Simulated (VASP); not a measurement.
# CaSe: single point with PBE

Crystal: CaSe.

```xyz
2
Lattice="0.1444 3.3000 3.3000 3.3000 0.1444 3.3000 3.4444 3.4444 0.0000" Properties=species:S:1:pos:R:3 pbc="T T T"
Ca    0.0000    0.0000    0.0000
Se    5.1666    5.1666    4.9500
```

The cell comes from a database or a generator and needn't be the stable form of this composition.

The cell isn't the ideal one: strain +0.0875 x Voigt [0, 0, 0, 0, 0, 1], atoms carried along.

```yaml
Program: VASP 6.6.1
Task: single point
Functional: PBE
Potentials_or_basis: VASP PAW PBE potentials, release 64 (Ca_sv, Se)
Cutoff: 520 eV
k_mesh: 6 × 6 × 6
Occupations: gaussian, width 0.05 eV
Spin: no spin polarisation
```

| Property | Result |
| --- | --- |
| Pressure | 0.2 GPa |
| Largest force | 0.459 eV/Å |
| Band gap on the k mesh | 3.03 eV, indirect (least direct gap 3.12 eV) |

Forces in eV/Å, atoms in the order of the input:
```
Ca   0.000  0.000 -0.459
Se   0.000  0.000  0.459
```

Stress tensor (GPa, compression positive):
```
 0.23 -2.28  0.00
-2.28  0.23  0.00
 0.00  0.00  0.25
```

Levels at points of the mesh, in eV from the valence-band top:
```csv
k point,band 4,band 5,band 6,band 7,band 8,band 9,band 10,band 11,band 12,band 13
"(0.00, 0.00, 0.00)",-20.24,-10.41,-0.27,-0.21,-0.10,3.03,5.23,5.26,7.15,7.19
"(0.50, 0.00, 0.00)",-20.24,-10.14,-1.25,-0.18,-0.11,4.83,5.22,5.46,5.64,6.01
"(0.50, 0.50, 0.00)",-20.25,-10.09,-1.33,-0.27,0.00,3.42,4.86,5.90,5.98,6.04
"(0.00, 0.00, 0.50)",-20.24,-10.19,-1.35,-0.13,-0.03,5.00,5.27,5.47,5.71,6.15
"(0.50, 0.00, 0.50)",-20.25,-10.08,-1.32,-0.14,-0.14,3.44,4.85,5.93,5.93,6.01
```

Wall time 39 s on 1 thread of Intel(R) Xeon(R) Platinum 8259CL CPU @ 2.50GHz (Skylake/Cascade Lake), with other jobs on the host, peak memory 0.23 GiB.

A k mesh can miss the band edges.
